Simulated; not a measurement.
Structure: WN₂ (P6_3/mmc) from a database of computed structures, at its r2SCAN minimum. W has 6 N at 2.09 Å and 6 W at 2.92 Å; N has 1 N at 1.40 Å and 3 W at 2.09 Å.

Space group P6_3/mmc (No. 194). a = 2.916 Å, b = 2.916 Å, c = 7.747 Å, α = 90.00°, β = 90.00°, γ = 120.00°

| atom | site | symmetry | x | y | z |
| --- | --- | --- | --- | --- | --- |
| W | 2d | -6m2 | 0.3333 | 0.6667 | 0.7500 |
| N | 4e | 3m. | 0.0000 | 0.0000 | 0.9095 |

3 runs of the program on this cell differ in the functional (and in the settings that go with it). Levels are in eV from each run's valence top; v1 is the last filled band, c1 the first empty one.

Run A, mean stress -5.7 GPa (compression positive):
```tsv
point	v2	v1	c1	c2
Γ	-2.18	-0.92	2.31	2.31
M	-1.53	-1.13	4.34	4.49
K	-0.47	-0.47	2.20	2.20
A	-1.71	-1.71	3.15	3.15
```

Run B, mean stress -10.6 GPa (compression positive):
```tsv
point	v2	v1	c1	c2
Γ	-1.97	-0.88	1.54	1.54
M	-1.39	-0.85	3.53	3.57
K	-0.50	-0.50	1.72	1.72
A	-1.53	-1.53	2.25	2.25
```

Run C, mean stress 0.0 GPa (compression positive):
```tsv
point	v2	v1	c1	c2
Γ	-2.02	-0.78	1.74	1.74
M	-1.37	-0.92	3.67	3.81
K	-0.50	-0.50	1.82	1.82
A	-1.52	-1.52	2.54	2.54
```

Problem. Match the runs to LDA, r2SCAN, HSE06.

Solution. A is HSE06, B is LDA, C is r2SCAN. In order of the gap: LDA 1.31, r2SCAN 1.41, HSE06 1.91 eV. The stress vanishes for r2SCAN, which relaxed the cell.

Spin-unpolarised throughout; all numbers are computed.

Spin-orbit coupling is left out, which matters wherever the heavy atoms make up the band edges.

The program warns that its thresholds are loose for a hybrid's stress.

The meshes of the hybrids are coarse, so their gaps aren't converged to the digits shown.

Run times: 6 timed runs behind this (inputs of 6 atoms) took 2.1 to 47 s of wall time each (median 11 s), on 4 threads of Arm Neoverse V1. For example: LDA single point, 2.1 s; r2SCAN single point, 6 s; r2SCAN relaxation, 22 s; HSE06 single point, 47 s. Launch command: `dft run input.yaml --threads 4 --pin off --max-ram 5529MiB --backend cpu --events-out ev --progress --plain --runs-dir out`. The times give a sense of scale, and aren't a controlled comparison. The hosts were shared with other jobs. The program was a development build.
